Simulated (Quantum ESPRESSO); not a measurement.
## CuPd under changes of volume

One of the cells (13.408 Å³/atom); the others are scaled copies at fixed shape and fractional positions:

```xyz
2
Lattice="1.3546 0.7821 4.2190 -1.3546 0.7821 4.2190 0.0000 -1.5641 4.2190" Properties=species:S:1:pos:R:3 pbc="T T T"
Pd    0.0000    0.0000    6.3284
Cu    0.0000    0.0000    0.0000
```

The cell comes from a database or a generator and needn't be the stable form of this composition.

```yaml
Program: Quantum ESPRESSO 7.5
Functional: PBEsol
Potentials_or_basis: GBRV 1.5 PBEsol
Cutoff: 762 eV
Density_cutoff: 6095 eV
k_mesh: 11 × 11 × 11
Occupations: fermi-dirac, width 0.05 eV
Spin: no spin polarisation
```

```csv
volume (Å³/atom),energy over the lowest point (meV/atom),pressure (GPa)
12.604,?,?
12.872,3.67,4.1
13.140,0.00,0.0
13.408,2.75,-3.6
13.676,11.15,-6.8
13.945,24.52,-9.5
14.213,42.24,-12.0
```

**Question.** What does the run at 12.604 Å³/atom give?

**Answer.** Energy over the lowest point 14.62 meV/atom; pressure 8.7 GPa.

Worked out: A Birch-Murnaghan fit of order 3 (a polynomial in V^(-2/3)) to the other rows has its minimum at 13.15 Å³/atom with B0 = V·E''(V) = 187 GPa and B' = 5.3 at fixed shape and positions, which overstates the stiffness. It gives 14.62 meV/atom at 12.604 Å³/atom, against the run's 14.62, and -dE/dV = 8.9 GPa, against 8.7.

Energies are extrapolated to zero smearing.

Time and hardware: 7 timed runs behind this (PBEsol single point; inputs of 2 atoms) took 95 s to 3.5 min of wall time each (median 2.9 min), on 2 MPI ranks of Intel Xeon Platinum 8259CL (Skylake/Cascade Lake). Launch command: `OMP_NUM_THREADS=1 mpirun -n 2 pw.x -nk 2 -in pw.in > pw.out`. The hosts were shared, so the times are rough.
